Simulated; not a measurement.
**CdO (Fm-3m): equation of state**

Aim: the bulk modulus of CdO (Fm-3m) from energies at several volumes around the relaxed one.

Method: DFT PBE, scalar-relativistic, plane waves, PAW.

## 1. The system as given

The structure is cubic, space group Fm-3m (No. 225). Conventional cell: a = 4.768 Å, b = 4.768 Å, c = 4.768 Å, α = 90.00°, β = 90.00°, γ = 90.00°. Cd (site symmetry m-3m) is surrounded by 6 O at 2.38 Å. O (site symmetry m-3m) is surrounded by 6 Cd at 2.38 Å.

Structure file:

```cif
data_structure
_symmetry_space_group_name_H-M 'P 1'
_symmetry_Int_Tables_number 1
_cell_length_a 3.3712
_cell_length_b 3.3712
_cell_length_c 3.3712
_cell_angle_alpha 60.000
_cell_angle_beta 60.000
_cell_angle_gamma 60.000
_cell_volume 27.09
loop_
_atom_site_label
_atom_site_type_symbol
_atom_site_fract_x
_atom_site_fract_y
_atom_site_fract_z
_atom_site_occupancy
Cd1 Cd 0.00000 0.00000 0.00000 1
O1 O 0.50000 0.50000 0.50000 1
```

This cell comes from an earlier session at PBE: 13.546 Å³/atom at 0.00 GPa, on a 12×12×12 mesh.

Volume factors to run: 0.980, 1.020, 0.960, 1.040.

## 2. At 0.980 of the relaxed volume

File input.yaml:

```yaml
crystal:
  lattice:
    - [0.0, 2.3678153228, 2.3678153228]
    - [2.3678153228, 0.0, 2.3678153228]
    - [2.3678153228, 2.3678153228, 0.0]
  atoms:
    - { symbol: Cd, position: [0.0, 0.0, 0.0] }
    - { symbol: O, position: [0.5, 0.5, 0.5] }
basis:
  ecutwfc: 420
  ecutrho_ratio: 4
kpoints:
  mp_grid: { grid: [12, 12, 12] }
hamiltonian:
  xc: pbe
scf:
  occupations: { method: gaussian, width: 0.05 }
output:
  forces: true
  stress: true
  eigenvalues: true
```

Command:

```console
> dft run input.yaml --threads 4 --pin off --max-ram 7168MiB --backend cpu --events-out ev --progress --plain --runs-dir out
```

Further steps of the session: Scaling the volume by 1.020; Volume × 0.960; Volume × 1.040.

Before running it: what results should come out? Wanted: V0; B0; B0′; scatter of the fit.

**Answer**, as computed:

```
          quantity           value
                V0  13.547 Å³/atom
                B0         125 GPa
               B0′             4.8
scatter of the fit  0.001 meV/atom
```

**Reading.** A third-order Birch–Murnaghan fit puts the minimum at 13.55 Å³/atom with a bulk modulus of 125 GPa. One per cent of compression takes about 1.3 GPa. These are values at 0 K without zero-point motion.

**Sources of the measured values.**

**Q: What are the lattice constant and the bond length?**
A: An X-ray value quoted from earlier work gives $a = 4.695$ Å for the bulk [8]. Films grown by molecular-beam epitaxy (MBE) give $4.6845$ Å on m-plane sapphire, from the 220 reflection, and $4.6915$ Å on c-plane sapphire, from the 111 reflection [3]. Residual strain may explain why these are smaller. In powder at room temperature, Cd K-edge EXAFS finds Cd–O at $2.347 \pm 0.007$ Å and Cd–Cd at $3.329 \pm 0.006$ Å [1]. The first distance matches half the bulk cubic edge.

**Q: How large is the band gap?**
A: Photoemission on an epitaxial (100) film places the valence-band maximum, which lies away from $\Gamma$, $0.90 \pm 0.05$ eV below the minimum of the surface electron gas; the source takes this as the indirect gap [2]. The upper level is thus a surface subband, not the bulk band edge. Tauc plots of room-temperature transmission through MBE films on sapphire were read as indirect gaps of $2$ eV (c-plane) and $2.07$ eV (m-plane) [3]. These are unusually high against the accepted value of roughly $1$ eV, perhaps because weak indirect absorption is hard to isolate in a thin film. The photoemission value is the better guide, since it does not rest on extrapolating that absorption. The direct optical gap from the same transmission study is $2.42$ eV [3]; filling of the conduction band may have widened it.

**Q: What is known of the conduction-band mass?**
A: Angle-resolved photoemission on an MBE film on MgO(001) gives a band-edge mass of about $0.14\,m_0$ for the first subband of the surface accumulation layer [7]. The non-parabolic $k\cdot p$ fit uses a direct gap derived with a model potential, and the source notes that optical measurements give a slightly smaller mass for bulk electrons [7].

**Q: Where do the core levels lie?**
A: For the same type of film, the bulk components lie at $404.26 \pm 0.01$ eV (Cd $3d_{5/2}$) and $528.95 \pm 0.01$ eV (O $1s$) against the Fermi level [7]. The CdO components of an unetched sol-gel film lie at $404.3$ and $528.9$ eV, with C $1s$ set at $284.6$ eV [5]. A sputtered film gives about $404.56$ eV for Cd $3d_{5/2}$ [6]. Energy referencing may account for part of this spread. The Cd $3d$ splitting, free of that choice, is $6.75$ eV [5] or $6.80$ eV [6].

**Q: How does pressure shift the gap of a CdO/MgO superlattice?**
A: For a short-period superlattice on r-plane sapphire, a linear fit to room-temperature absorption gives a direct gap of $2.761 \pm 0.002$ eV at zero pressure, rising by $26 \pm 2$ meV/GPa [4]. These values describe the superlattice and should not be used for bulk CdO.

Sources

[1] "Local structural studies of the cubic Cd1–xCaxO system through Cd K-edge extended X-ray absorption spectroscopic studies" (2012, doi:10.1107/S0909049512018419)
[2] "On the Origin of the Two-Dimensional Electron Gas at the CdO (100) Surface" (2018, arXiv:1809.08057)
[3] "MBE grown preferentially oriented CdMgO alloy on m- and c-plane sapphire substrates" (2023, arXiv:2302.07030)
[4] "Pressure-dependent bandgap study of MBE grown {CdO/MgO} short period SLs using diamond anvil cell" (2024, arXiv:2402.08354)
[5] "High temperature mediated rocksalt to wurtzite phase transformation in cadmium oxide nano-sheets and their theoretical evidence" (2019, arXiv:1904.10735)
[6] "Fabrication of Nanosized Island-Like CdO Crystallites-Decorated TiO2 Rod Nanocomposites via a Combinational Methodology and Their Low-Concentration NO2 Gas-Sensing Behavior" (2017, doi:10.3390/ma10070778)
[7] "Three-dimensional band structure and surface electron accumulation of rs-CdxZn1−xO studied by angle-resolved photoemission spectroscopy" (2019, doi:10.1038/s41598-019-44423-9)
[8] "The Band-Gap Studies of Short-Period CdO/MgO Superlattices" (2021, doi:10.1186/s11671-021-03517-y)

Timing: 5 of the runs behind this (PBE single point; inputs of 2 atoms) needed 0.57 to 3.7 s of wall time each (median 0.59 s), on 4 threads of Arm Neoverse V2. The hosts were shared with other jobs. The program was a development build.
